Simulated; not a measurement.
Runs of the program on GdPd3. Symmetry: Pm-3m, No. 221, cubic system. Conventional cell: a = 4.080 Å, b = 4.080 Å, c = 4.080 Å, α = 90.00°, β = 90.00°, γ = 90.00°. Gd (site symmetry m-3m) has 12 Pd at 2.88 Å as nearest neighbours. Around Pd (site symmetry 4/mmm) lie 4 Gd at 2.88 Å and 8 Pd at 2.88 Å.

| task | level | cell | k mesh | smearing | points for each segment of the path | mesh quality | gap on the mesh (eV) | pressure (GPa) | moment (μB) | relaxed volume (Å³/atom) |
| --- | --- | --- | --- | --- | --- | --- | --- | --- | --- | --- |
| band structure | HSE03 | as given | 4 × 4 × 4 | fermi-dirac 0.05 eV | 4 | coarse | none | (b) | 7.09 | - |
| relaxation of cell and atoms | PBE+D3(BJ) | relaxed | 7 × 7 × 7 | fermi-dirac 0.05 eV | - | not flagged | - | 0.0 | 7.04 | 17.03 |
| single point | PBE | as given | 7 × 7 × 7 | gaussian 0.016 eV | - | not flagged | none | 6.8 | 7.06 | - |
| single point | PBE | as given | 7 × 7 × 7 | gaussian 0.017 eV | - | not flagged | none | 6.8 | 7.06 | - |
| relaxation of cell and atoms | revPBE+D3(BJ) | relaxed | 7 × 7 × 7 | fermi-dirac 0.05 eV | - | not flagged | - | 0.0 | 7.04 | (a) |
| band structure | HSEsol | as given | 4 × 4 × 4 | fermi-dirac 0.05 eV | 4 | coarse | none | -0.4 | 7.09 | - |
| relaxation of cell and atoms | RPBE+D4 | relaxed | 7 × 7 × 7 | fermi-dirac 0.05 eV | - | not flagged | none | 0.0 | 7.04 | 17.38 |
| single point | PBE | as given | 7 × 7 × 7 | gaussian 0.024 eV | - | not flagged | none | 6.8 | 7.06 | - |

Alike in all rows: potentials or basis built-in PAW; spin collinear, ferromagnetic start; cutoff (eV) 420.

Estimate the missing entries.

(a) 16.70; (b) 4.8.

Caveats: some runs use coarse meshes; spin-orbit coupling is left out, which moves the levels of the heavy elements; without U or exact exchange the f levels are misplaced, which can close gaps and shift moments and volumes (some runs); the PAW data sets come from PBE, with cores solved anew for the run's functional, which leaves a small shift of forces and pressure (some runs); the plane-wave basis is chosen anew once the cell has moved, so the energies of steps on either side of that aren't comparable (some runs); the magnetic or orbital state may not be the lowest (some runs); the thresholds are loose for stress (some runs); pairwise dispersion overbinds metals, which lowers pressure and volume (some runs).

A k mesh can miss the band edges, and the runs leave out spin-orbit coupling on Gd, Pd.

A gap of «none» marks a metal or a gap under the smearing width.

Wall times with 4 atoms in the input: PBE single point (3 runs), 5.4 to 7.3 s each; revPBE+D3(BJ) cell relaxation, 13 s; PBE+D3(BJ) cell relaxation, 15 s; RPBE+D4 cell relaxation, 19 s; HSEsol band structure, 3.3 min; HSE03 band structure, 3.4 min. They ran on 2 threads of various Intel Xeon processors. Launch command: `dft run input.yaml --threads 2 --pin off --max-ram 5632MiB --backend cpu --events-out ev --progress --plain --runs-dir out`. The times give a sense of scale, and aren't a controlled comparison. The hosts were shared, so the times are rough. The program was a development build.
